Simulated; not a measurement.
## Relaxed cells of Li₂O: frozen-core against all-electron

```
Li O
1.0
     0.00000    2.30500    2.30500
     2.30500    0.00000    2.30500
     2.30500    2.30500    0.00000
Li O
2 1
Cartesian
  1.1139 1.0680 1.2697
  3.5239 3.4755 3.5300
  -0.0016 -0.0390 0.0713
```

Atoms are numbered in the order listed.

The geometry is COD entry 1514086, unchecked; take it as a test cell. The listed cell was then made from it by scaling, straining or moving an atom.

Levels of theory: DFT, PBE, PAW with the program's default frozen-core files, scalar-relativistic; DFT, PBE, all-electron LAPW, scalar-relativistic.

The cell listed is the start of the relaxation (atoms shaken at random first); 8×8×8 k mesh, Fermi–Dirac smearing of 0.02 eV, no spin polarisation.

Question: PAW ends at a = 3.271 Å, b = 3.271 Å, c = 3.271 Å, α = 60.00°, β = 60.00°, γ = 60.00°; 8.250 Å³/atom at 0.00 GPa; energy released 14.4 meV/atom. Where does LAPW end?

Answer: a = 3.270 Å, b = 3.270 Å, c = 3.270 Å, α = 60.00°, β = 60.00°, γ = 60.00°; 8.240 Å³/atom at 0.00 GPa; energy released 14.4 meV/atom. PAW's volume differs by 0.11 %.

Time and hardware: of two timed runs behind this (inputs of 3 atoms), the shorter needed 56 s of wall time and the longer 2.1 min, on one thread (processor not recorded). Launch command: `dft run input.yaml --threads 1 --pin off --max-ram 3072MiB --backend cpu --events-out ev --progress --plain --runs-dir out`. The program was a development build.
